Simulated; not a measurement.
CuAu:

```
Au Cu
1.0
     2.81075    0.00000    0.00000
     0.00000    2.81075    0.00000
     0.00000    0.00000    3.68500
Au Cu
1 1
Direct
  0.00000 0.00000 0.00000
  0.50000 0.50000 0.50000
```

Base run:

* Program: an electronic-structure code
* Functional: PBE
* Potentials or basis: all-electron LAPW, scalar-relativistic
* Cutoff: 271 eV (chosen from the basis error)
* Basis error allowed: 0.001 eV/atom
* k mesh: 9 × 9 × 7
* Occupations: fermi-dirac, width 0.05 eV
* Spin: no spin polarisation

Its results: pressure 4.5 GPa.

Question: After a change of settings the same cell gave: pressure -0.4 GPa. Which change was it?
A. functional from PBE to PBEsol
B. functional from PBE to r2SCAN
C. functional from PBE to LDA

Answer: B.

Run times: 4 timed runs behind this (inputs of 2 atoms) took 35 to 42 s of wall time each, on one thread of Arm Neoverse V1. The hosts were shared, and the program was a development build.
